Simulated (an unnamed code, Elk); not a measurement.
# LaMg3: computed DOS

```yaml
crystal:
  lattice:
    - [0.00000, 3.74650, 3.74650]
    - [3.74650, 0.00000, 3.74650]
    - [3.74650, 3.74650, 0.00000]
  atoms:
    - { symbol: La, position: [0.00000, 0.00000, 0.00000] }
    - { symbol: Mg, position: [0.50000, 0.50000, 0.50000] }
    - { symbol: Mg, position: [0.25000, 0.25000, 0.25000] }
    - { symbol: Mg, position: [0.75000, 0.75000, 0.75000] }
```

The cell is COD entry 1522791, as deposited and not checked against the literature; nothing was relaxed. It is an old determination, and later ones may differ.

No spin–orbit coupling, which matters for the heavy atoms here.

Theory: Elk 11.2.3 with local patches, DFT, PBE, all-electron APW+lo, Dirac cores, scalar-relativistic bands.

Sampling and basis: a Γ-centred 7×7×7 k mesh, Fermi–Dirac smearing of 0.0816 eV, R·Kmax = 8 on the mean sphere radius, lmax = 10, no spin polarisation; local orbitals for empty d or f shells were added to the species files; the unnamed code's LAPW agrees with Elk's plain run of this crystal in finding no gap (where the two part, Elk's levels and gaps are left out).

Question: Which of the resolved shells contributes most within 0.3 eV of the Fermi level?

Answer: La d, with 17 % of all states there; Mg p follows with 8 %.

Question: Tabulate the density of states.

Answer: States per eV and cell, averaged over 0.4 eV, from -5.9 to 3.9 eV, with energies (bin centres) from the Fermi level; empty bins are left out. The partial columns, the largest 4 alone, are parts inside the muffin-tin spheres by angular momentum, or the part between the spheres (interstitial), summed over atoms of an element.
| E (eV) | total | interstitial | La f | La d | Mg s |
| --- | --- | --- | --- | --- | --- |
| -5.8 | 0.05 | 0.04 | 0.00 | 0.00 | 0.01 |
| -5.4 | 0.27 | 0.20 | 0.00 | 0.00 | 0.05 |
| -5.0 | 0.48 | 0.35 | 0.00 | 0.00 | 0.09 |
| -4.7 | 0.67 | 0.49 | 0.00 | 0.00 | 0.12 |
| -4.3 | 0.95 | 0.70 | 0.00 | 0.01 | 0.17 |
| -3.9 | 1.38 | 1.00 | 0.00 | 0.03 | 0.24 |
| -3.5 | 1.27 | 0.92 | 0.00 | 0.04 | 0.21 |
| -3.1 | 1.11 | 0.78 | 0.00 | 0.05 | 0.18 |
| -2.7 | 2.31 | 1.61 | 0.00 | 0.16 | 0.37 |
| -2.3 | 2.57 | 1.75 | 0.01 | 0.24 | 0.39 |
| -2.0 | 1.90 | 1.30 | 0.01 | 0.23 | 0.23 |
| -1.6 | 1.46 | 1.00 | 0.01 | 0.21 | 0.12 |
| -1.2 | 2.09 | 1.46 | 0.02 | 0.30 | 0.06 |
| -0.8 | 3.50 | 2.44 | 0.05 | 0.53 | 0.02 |
| -0.4 | 2.05 | 1.40 | 0.06 | 0.30 | 0.02 |
| 0.0 | 2.61 | 1.68 | 0.14 | 0.43 | 0.04 |
| 0.4 | 1.54 | 0.93 | 0.14 | 0.28 | 0.03 |
| 0.7 | 3.06 | 1.53 | 0.65 | 0.59 | 0.06 |
| 1.1 | 5.39 | 2.03 | 2.22 | 0.70 | 0.12 |
| 1.5 | 21.33 | 3.51 | 15.53 | 1.75 | 0.08 |
| 1.9 | 16.44 | 2.36 | 12.41 | 1.33 | 0.03 |
| 2.3 | 2.81 | 1.14 | 0.86 | 0.52 | 0.03 |
| 2.7 | 3.50 | 1.71 | 0.67 | 0.64 | 0.08 |
| 3.1 | 3.41 | 1.75 | 0.60 | 0.50 | 0.15 |
| 3.4 | 2.76 | 1.46 | 0.39 | 0.36 | 0.25 |
| 3.8 | 2.13 | 1.08 | 0.24 | 0.34 | 0.26 |

Wall-clock times with 4 atoms in the input: unnamed code, 43 s on one thread (processor not recorded). Time covers all that its run computed. The unnamed code was a development build.
